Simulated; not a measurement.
The cell is COD entry 1522791, as deposited and not checked against the literature; nothing was relaxed. It is an old determination, and later ones may differ.

An input for LaMg₃: DFT, LDA, PAW with the program's default frozen-core files, scalar-relativistic. The PAW files were made with PBE; their cores are remade for this functional.

Command: `dft run input.yaml --threads 1 --pin off --max-ram 4096MiB --backend cpu --events-out ev --progress --plain --runs-dir out` The run took 32 s on 1 thread of Arm Neoverse V1, with other jobs on the host, peak memory 0.45 GiB.

```yaml
crystal:
  lattice:
    - [0.0, 3.7465, 3.7465]
    - [3.7465, 0.0, 3.7465]
    - [3.7465, 3.7465, 0.0]
  atoms:
    - { symbol: La, position: [0.0, 0.0, 0.0] }
    - { symbol: Mg, position: [0.5, 0.5, 0.5] }
    - { symbol: Mg, position: [0.25, 0.25, 0.25] }
    - { symbol: Mg, position: [0.75, 0.75, 0.75] }
kpoints:
  mp_grid: { grid: [9, 9, 9] }
  band_path:
    path:
      - [0.0, 0.0, 0.0]
      - [0.5, 0.0, 0.5]
      - [0.625, 0.25, 0.625]
      - [0.375, 0.375, 0.75]
      - [0.0, 0.0, 0.0]
      - [0.5, 0.5, 0.5]
      - [0.5, 0.25, 0.75]
      - [0.5, 0.0, 0.5]
    npoints: 14
scf:
  occupations: { method: fermi_dirac, width: 0.03 }
hamiltonian:
  xc: lda
  pseudopotentials: { kind: paw }
output:
  forces: true
  stress: true
  eigenvalues: true
  efg: { contact_densities: true }
  populations: true
  bader: true
  dos: { projected: true, de: 0.2, e_range: [-14, 8] }
  write_density: true
  write_potential: true
  elf: true
  volumetric_format: npy
```

Set-up and iterations as logged by the program (the results part is left out, to be predicted):

```
La: projections on atomic orbitals take those of the free atom [Kr 4d10] 4f0 5s2 5p6 5d1 6s2, of charge +0.00 (hamiltonian.pseudopotentials.projection_atoms); the dataset's partial waves leave at most 1.9e-5 of an orbital's norm unspanned inside its sphere
Engine: dft
Pseudopotentials: kind: paw
Pseudopotential: La, paw, valence charge 11, recommended cutoff 420 eV (normal)
Pseudopotential: Mg, paw, valence charge 10, recommended cutoff 420 eV (normal)
Functional definition: SPW92
  exchange = slater_x
  correlation = pw_c
Crystal: 4 atoms, lattice volume = 105.174 Å³
Basis set: ecut = 420 eV, 2085 PW (Γ)
Bands: 25, of which v1, the nominal top of the filled ones, is band 21 counted from 1 (20 counted from 0)
Symmetry: 48 space group operations
Space group: Fm-3m (ITA 225), of the structure as read, at distance tolerance 4.7e-5 Å
k-points: 35 of 729
Non-local potential: La, projectors of the file, l = 0: 3, l = 1: 2, l = 2: 2, l = 3: 3
Non-local potential: Mg, projectors of the file, l = 0: 3, l = 1: 2, l = 2: 1
PAW form: soft (Blöchl's): semilocal exchange-correlation on the pseudo side does not see the compensation charge
PAW frozen core: La, regenerated for the run's functional, and the local potential with it (the file was generated under x = pbe(κ = 0.804, μ = 0.2195149727645171), c = pbe(β = 0.06672455060314922))
PAW frozen core: Mg, regenerated for the run's functional, and the local potential with it (the file was generated under x = pbe(κ = 0.804, μ = 0.2195149727645171), c = pbe(β = 0.06672455060314922))
PAW one-centre angular grid: La, 590 points (default); XC on 64 Gauss nodes
PAW one-centre angular grid: Mg, 110 points (default); XC on 64 Gauss nodes
Initial density: superposition of atomic densities (neutral atoms: chi_scale 0, normalization atom), corrected by the library's trained network
Initial wavefunctions: pseudopotential atomic-orbital guess
Functional: x = slater, c = lda
SCF iter   1: F=—  HF=-11781.421019 eV  |F-HF|=—  |Δ(HF+E_count)|=         —  Δρ=5.95e-3  dr2=1.76e-2  ethr=1.77e-3  ⟨swp⟩=5.5  Hψ=3507  notcnv=0
SCF iter   2: F=—  HF=-11781.408156 eV  |F-HF|=—  |Δ(HF+E_count)|=   1.29e-2  Δρ=2.26e-3  dr2=2.86e-3  ethr=4.30e-5  ⟨swp⟩=3.0  Hψ=2161  notcnv=0
SCF iter   3: F=—  HF=-11781.407191 eV  |F-HF|=—  |Δ(HF+E_count)|=   9.66e-4  Δρ=6.25e-4  dr2=4.64e-4  ethr=6.96e-6  ⟨swp⟩=3.2  Hψ=1820  notcnv=0  defer=1
SCF iter   4: F=—  HF=-11781.407165 eV  |F-HF|=—  |Δ(HF+E_count)|=   2.56e-5  Δρ=1.29e-4  dr2=2.16e-5  ethr=1.13e-6  ⟨swp⟩=2.0  Hψ=1025  notcnv=0
SCF iter   5: F=—  HF=-11781.407157 eV  |F-HF|=—  |Δ(HF+E_count)|=   7.52e-6  Δρ=3.38e-5  dr2=1.75e-6  ethr=5.27e-8  ⟨swp⟩=2.0  Hψ=1180  notcnv=0
SCF iter   6: F=—  HF=-11781.407157 eV  |F-HF|=—  |Δ(HF+E_count)|=   3.10e-7  Δρ=1.21e-5  dr2=2.21e-7  ethr=4.28e-9  ⟨swp⟩=2.0  Hψ=1151  notcnv=0
SCF iter   7: F=-11781.407157 eV  HF=-11781.407157 eV  |F-HF|=5.33e-10  |Δ(HF+E_count)|=   3.50e-8  Δρ=1.34e-6  dr2=1.79e-9  ethr=2.44e-10  ⟨swp⟩=11.1  Hψ=6154  notcnv=0
```

**Question.** What pressure will this run report?

**Answer.** -2.39 GPa (positive in compression).

**Question.** Is there a band gap?

**Answer.** none: with an odd electron count and no spin polarisation the bands can't all be full, a metal in this set-up (in compounds, spin order or a distortion in a larger cell can open a gap).
